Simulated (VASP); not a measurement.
# Mode Grüneisen parameters at the zone centre in VASP: time against k mesh

VASP 6.6.1. In each row only this setting changes. Both runs of a row used the same kind of processor and as many cores (2) on a shared host; rows can differ in both.

| Material | Functional | Atoms | k mesh, loosest | Irreducible k points | Time (s) | k mesh, tightest | Irreducible k points | Time (s) | Ratio |
|---|---|---|---|---|---|---|---|---|---|
| MgO (Fm-3m) | PBE | 2 | 6 × 6 × 6 | 16 | 16 | 12 × 12 × 12 | 72 | 32 | 2.0 |
| SiC (F-43m) | PBEsol | 2 | 6 × 6 × 6 | 16 | 11 | 12 × 12 × 12 | 72 | 44 | 4.0 |
| AlAs (F-43m) | LDA | 2 | 4 × 4 × 4 | 8 | 17 | 10 × 10 × 10 | 47 | 54 | 3.1 |
| BP (F-43m) | PBE | 2 | 4 × 4 × 4 | 8 | 16 | 12 × 12 × 12 | 72 | 77 | 4.8 |
| BN (F-43m) | PBE | 2 | 6 × 6 × 6 | 16 | 22 | 14 × 14 × 14 | 104 | 88 | 3.9 |
| RuAl (Pm-3m) | PBE | 2 | 4 × 4 × 4 | 10 | 23 | 14 × 14 × 14 | 120 | 118 | 5.1 |
| ZnS (F-43m) | PBE | 2 | 4 × 4 × 4 | 8 | 28 | 10 × 10 × 10 | 47 | 120 | 4.2 |
| KI (Fm-3m) | PBEsol | 2 | 4 × 4 × 4 | 8 | 49 | 8 × 8 × 8 | 29 | 122 | 2.5 |
| InAs (F-43m) | PBE | 2 | 4 × 4 × 4 | 8 | 36 | 10 × 10 × 10 | 47 | 190 | 5.2 |

The tightest run takes 2.0 to 5.2 times as long as the loosest, 4.0 times in the median. These times include fixed costs, such as the start and steps that the setting doesn't touch.
